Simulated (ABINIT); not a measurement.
A run of ABINIT 10.8.3 (patched build) is set up as follows.

The input run.abi:

```
# Datasets: ground state, then fixed potential
ndtset 2

# Pseudopotentials
pp_dirpath "./"
pseudos "As.GGA_PBE-JTH_sp.xml, Al.GGA_PBE-JTH.xml"

# Structure
acell 3*1.0
rprim
     0.0000000000     5.3486808231     5.3486808231
     5.3486808231     0.0000000000     5.3486808231
     5.3486808231     5.3486808231     0.0000000000
ntypat 2
znucl 33 13
natom 2
typat 1 2
xred
     0.7500000000     0.7500000000     0.7500000000
     0.0000000000     0.0000000000     0.0000000000

# Plane-wave basis
ecut 20.0
pawecutdg 40.0

# Exchange and correlation
ixc -109134

# Bands and occupations
occopt 3
tsmear 0.05 eV

# SCF cycle
nstep 100

# Output
iomode 3
prtwf 0
prteig 0
prtebands 0
prtden1 1

# Dataset 1
kptopt1 1
ngkpt1 8 8 8
nshiftk1 1
shiftk1 0.0 0.0 0.0
nband1 8
tolvrs1 1.0e-9

# Dataset 2: bands along G-X-W-K-G-L-U-W-L-K
iscf2 -2
getden2 1
nband2 12
nbdbuf2 2
tolwfr2 1.0e-12
kptopt2 -9
ndivsm2 5
prteig2 1
prtvol2 -3
kptbounds2
     0.0000000000     0.0000000000     0.0000000000
     0.5000000000     0.0000000000     0.5000000000
     0.5000000000     0.2500000000     0.7500000000
     0.3750000000     0.3750000000     0.7500000000
     0.0000000000     0.0000000000     0.0000000000
     0.5000000000     0.5000000000     0.5000000000
     0.6250000000     0.2500000000     0.6250000000
     0.5000000000     0.2500000000     0.7500000000
     0.5000000000     0.5000000000     0.5000000000
     0.3750000000     0.3750000000     0.7500000000
```

Potentials or basis: JTH PAW PBE v2.0 sp.

The run is started by

```sh
$ abinit run.abi > log 2>&1
```

Problem. What does it give for the band gap along the path?

Solution. 1.45 eV, indirect (least direct gap 2.03 eV).

Problem. Estimate the band gap on the k mesh.

Solution. 1.45 eV, indirect (least direct gap 2.03 eV).

Problem. What does it give for the pressure?

Solution. 2.5 GPa.

Levels at the corners of the path, in eV from the valence-band top:
```tsv
point	band 2	band 3	band 4	band 5	band 6	band 7
Γ	0.00	0.00	0.00	2.03	4.33	4.33
X	-5.42	-2.17	-2.17	1.45	2.31	10.38
W	-5.08	-3.17	-2.82	4.35	5.67	5.75
K	-5.17	-3.40	-1.80	2.25	5.01	8.24
Γ	0.00	0.00	0.00	2.03	4.33	4.33
L	-5.56	-0.82	-0.82	2.14	4.72	4.72
U	-5.17	-3.40	-1.80	2.25	5.01	8.24
W	-5.08	-3.17	-2.82	4.35	5.67	5.75
L	-5.56	-0.82	-0.82	2.14	4.72	4.72
K	-5.17	-3.40	-1.80	2.25	5.01	8.24
```

Caveat: the PAW data sets were made with another functional, which shifts forces and pressure a little; this set keeps more shells in the core, which shifts pressures and gaps. PW91 gaps usually lie below the measured ones, often by a third to a half.

Time and hardware: the PW91 band structure behind this (2 atoms in its input) took 29 s on one thread of Arm Neoverse V1. The host was shared with other jobs.
